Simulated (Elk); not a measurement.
YTe (Fm-3m), optical spectra: input and output

Computed with PBEsol, all-electron APW+lo in Elk 11.2.3 with local patches, scalar-relativistic; not a measurement.

The folder already holds the converged ground state and the states on this k mesh.

The species files are Elk's own with the sphere radii set to Te 2.6, Y 2.6 bohr.

Command:

```sh
OMP_NUM_THREADS=1 elk
```

Input:

```
tasks
  121

xctype
  22

rgkmax
  7.5

gmaxvr
  14.0

lmaxapw
  9

lmaxo
  7

lmaxi
  2

nrmtscf
  1.5

lradstp
  4

nempty
  19

epspot
  1e-06

epsengy
  0.0001

maxscl
  150

swidth
  0.005

lorbcnd
  .true.

nxlo
  3

intraband
  .true.

sppath
  './'

avec
  0.00000000000 5.74476741886 5.74476741886
  5.74476741886 0.00000000000 5.74476741886
  5.74476741886 5.74476741886 0.00000000000

atoms
  2
  'Y.in'
  1
  0.500000000000 0.500000000000 0.500000000000   0.000 0.000 0.000
  'Te.in'
  1
  0.000000000000 0.000000000000 0.000000000000   0.000 0.000 0.000

ngridk
  12 12 12

wplot
  125 100 0
  0.007350 0.926083

optcomp
  1 1
  2 2
  3 3
```

Output:

```
| Elk code version 11.2.3 started |

| Current task : 121 |

Info(findsymcrys): atomic basis shift (lattice) :
  0.5000000000      0.5000000000      0.5000000000
See GEOMETRY.OUT for new atomic positions

Info(dielectric):
 dielectric tensor written to EPSILON_ij.OUT
 optical conductivity written to SIGMA_ij.OUT
 plasma frequency written to PLASMA_ij.OUT
 for components
  i = 1, j = 1
  i = 2, j = 2
  i = 3, j = 3

| Elk code stopped |
```

The tasks finished; they iterate nothing.

**Dielectric function**

Independent-particle optical response of a crystal from Kohn-Sham bands on the k mesh, Lorentzian lines, Drude term, no local fields or excitons; Cartesian axes as in the input.

```
Line width             : 0.1361 eV
Further gaussian width : 0.3 eV
```

```
photon energy (eV)  dielectric real xx  dielectric imag xx
               0.4              -165.8               74.93
               0.8              -41.84               14.79
               1.2              -14.44               5.424
               1.6              -4.273               3.837
                 2                0.16               3.485
               2.4               2.963               3.368
               2.8               5.029               4.128
               3.2               5.832               5.404
               3.6               6.177               6.301
                 4               6.145               7.958
               4.4                 4.9                9.37
               4.8               3.366               9.813
               5.2               1.659               9.911
               5.6              -0.015               9.241
                 6              -1.061               8.052
               6.4              -1.256               7.067
               6.8              -1.493               6.808
               7.2              -2.392               6.549
               7.6              -3.409               5.323
                 8              -3.387               3.754
               8.4              -2.885               2.883
               8.8              -2.608               2.238
               9.2              -2.064                1.56
               9.6              -1.333               1.326
                10              -0.919               1.499
              10.4              -0.907               1.579
              10.8              -0.888               1.424
              11.2              -0.734               1.298
              11.6              -0.653               1.305
                12              -0.715               1.186
              12.4              -0.643               0.933
              12.8              -0.413               0.785
              13.2              -0.228               0.851
              13.6              -0.273               0.931
                14              -0.377                0.81
              14.4              -0.337               0.611
              14.8              -0.224               0.482
              15.2              -0.115               0.386
              15.6               0.009               0.323
                16               0.114               0.304
              16.4               0.172               0.286
              16.8               0.238               0.237
              17.2               0.326               0.201
              17.6               0.411                0.19
                18               0.474               0.193
              18.4               0.519               0.183
              18.8                0.57               0.159
              19.2               0.636                0.14
              19.6               0.701               0.133
                20               0.759               0.127
              20.4               0.823               0.115
              20.8               0.895               0.115
              21.2               0.962               0.119
              21.6               1.033                0.12
                22               1.119               0.116
              22.4               1.233               0.116
              22.8               1.384               0.136
              23.2               1.596               0.204
              23.6               1.848               0.431
                24               1.945               0.814
              24.4               1.895               1.157
              24.8               1.835               1.444
```

**Optical constants**

Normal incidence from vacuum, light polarised along x.

```
Line width             : 0.1361 eV
Further gaussian width : 0.3 eV
```

| photon energy (eV) | refractive index | extinction | reflectivity | loss function | absorption (×10⁵ cm⁻¹) |
| --- | --- | --- | --- | --- | --- |
| 0.4 | 2.841 | 13.19 | 0.9397 | 0.0023 | 5.346 |
| 0.8 | 1.126 | 6.566 | 0.9055 | 0.0075 | 5.324 |
| 1.2 | 0.702 | 3.864 | 0.8425 | 0.0228 | 4.7 |
| 1.6 | 0.857 | 2.238 | 0.5945 | 0.1163 | 3.629 |
| 2 | 1.351 | 1.29 | 0.2486 | 0.2864 | 2.615 |
| 2.4 | 1.93 | 0.873 | 0.174 | 0.1674 | 2.122 |
| 2.8 | 2.402 | 0.859 | 0.2196 | 0.0975 | 2.439 |
| 3.2 | 2.625 | 1.029 | 0.2606 | 0.0855 | 3.338 |
| 3.6 | 2.739 | 1.15 | 0.2841 | 0.0809 | 4.198 |
| 4 | 2.846 | 1.398 | 0.3202 | 0.0787 | 5.668 |
| 4.4 | 2.782 | 1.684 | 0.3508 | 0.0838 | 7.511 |
| 4.8 | 2.621 | 1.872 | 0.369 | 0.0912 | 9.107 |
| 5.2 | 2.419 | 2.048 | 0.3909 | 0.0981 | 10.79 |
| 5.6 | 2.148 | 2.151 | 0.409 | 0.1082 | 12.21 |
| 6 | 1.879 | 2.143 | 0.4165 | 0.1221 | 13.03 |
| 6.4 | 1.721 | 2.053 | 0.4076 | 0.1372 | 13.32 |
| 6.8 | 1.655 | 2.057 | 0.4132 | 0.1401 | 14.18 |
| 7.2 | 1.513 | 2.164 | 0.4497 | 0.1347 | 15.79 |
| 7.6 | 1.207 | 2.206 | 0.5042 | 0.1332 | 16.99 |
| 8 | 0.914 | 2.055 | 0.5365 | 0.1468 | 16.66 |
| 8.4 | 0.772 | 1.866 | 0.5335 | 0.1733 | 15.89 |
| 8.8 | 0.644 | 1.738 | 0.5501 | 0.1895 | 15.51 |
| 9.2 | 0.511 | 1.525 | 0.5562 | 0.2331 | 14.22 |
| 9.6 | 0.523 | 1.268 | 0.4672 | 0.375 | 12.33 |
| 10 | 0.648 | 1.157 | 0.3609 | 0.4847 | 11.73 |
| 10.4 | 0.676 | 1.168 | 0.352 | 0.4761 | 12.31 |
| 10.8 | 0.629 | 1.133 | 0.361 | 0.5058 | 12.4 |
| 11.2 | 0.615 | 1.055 | 0.3388 | 0.5836 | 11.98 |
| 11.6 | 0.635 | 1.028 | 0.319 | 0.6126 | 12.09 |
| 12 | 0.579 | 1.025 | 0.3465 | 0.6182 | 12.46 |
| 12.4 | 0.495 | 0.942 | 0.3662 | 0.7266 | 11.84 |
| 12.8 | 0.487 | 0.806 | 0.3193 | 0.9981 | 10.46 |
| 13.2 | 0.571 | 0.745 | 0.2441 | 1.097 | 9.962 |
| 13.6 | 0.591 | 0.788 | 0.2504 | 0.9888 | 10.87 |
| 14 | 0.508 | 0.797 | 0.3015 | 1.014 | 11.31 |
| 14.4 | 0.425 | 0.719 | 0.3329 | 1.256 | 10.49 |
| 14.8 | 0.392 | 0.615 | 0.3231 | 1.706 | 9.221 |
| 15.2 | 0.38 | 0.509 | 0.2977 | 2.381 | 7.835 |
| 15.6 | 0.408 | 0.396 | 0.2375 | 3.095 | 6.263 |
| 16 | 0.468 | 0.325 | 0.1719 | 2.887 | 5.267 |
| 16.4 | 0.503 | 0.284 | 0.1403 | 2.57 | 4.728 |
| 16.8 | 0.535 | 0.221 | 0.1099 | 2.101 | 3.76 |
| 17.2 | 0.595 | 0.169 | 0.0746 | 1.368 | 2.938 |
| 17.6 | 0.657 | 0.144 | 0.0501 | 0.9274 | 2.576 |
| 18 | 0.702 | 0.137 | 0.037 | 0.7368 | 2.503 |
| 18.4 | 0.731 | 0.125 | 0.0292 | 0.6044 | 2.335 |
| 18.8 | 0.762 | 0.104 | 0.0216 | 0.4542 | 1.991 |
| 19.2 | 0.802 | 0.087 | 0.0144 | 0.3304 | 1.698 |
| 19.6 | 0.841 | 0.079 | 0.0093 | 0.2611 | 1.569 |
| 20 | 0.874 | 0.072 | 0.006 | 0.2142 | 1.469 |
| 20.4 | 0.91 | 0.063 | 0.0033 | 0.167 | 1.313 |
| 20.8 | 0.948 | 0.061 | 0.0017 | 0.1415 | 1.28 |
| 21.2 | 0.983 | 0.061 | 0.001 | 0.1269 | 1.304 |
| 21.6 | 1.018 | 0.059 | 0.0009 | 0.1105 | 1.285 |
| 22 | 1.059 | 0.055 | 0.0015 | 0.0913 | 1.216 |
| 22.4 | 1.112 | 0.052 | 0.0034 | 0.0754 | 1.181 |
| 22.8 | 1.178 | 0.058 | 0.0074 | 0.0701 | 1.33 |
| 23.2 | 1.266 | 0.08 | 0.015 | 0.0787 | 1.891 |
| 23.6 | 1.368 | 0.157 | 0.0285 | 0.1196 | 3.764 |
| 24 | 1.424 | 0.286 | 0.0439 | 0.1832 | 6.957 |
| 24.4 | 1.434 | 0.403 | 0.0577 | 0.2348 | 9.977 |
| 24.8 | 1.444 | 0.5 | 0.0719 | 0.2649 | 12.57 |

**Optical peaks**

A zero of eps1 gives a sharp plasmon only where eps2 is small.

```json
{"Window top": "25 eV", "Line width": "0.1361 eV", "Further gaussian width": "0.3 eV", "ε₁ rises through zero at x": "1.98, 15.57 eV", "ε₂ there x": "3.5, 0.33", "Plasma energy (x, y, z)": "5.479, 5.477, 5.479 eV", "Reflectivity at 1 eV, x-polarised": "0.8843", "Reflectivity at 2 eV, x-polarised": "0.2486", "Reflectivity at 3 eV, x-polarised": "0.2436"}
```

Limits of these numbers: an audit marked the listed cell as up to 0.3 per cent off later refinements; this read-out of Elk was held against a second program or published values on a few crystals only; spectra summed at the mesh points alone.

Cost: 14 s on 1 thread of Arm Neoverse V2, on a shared host, peak memory 0.05 GiB.
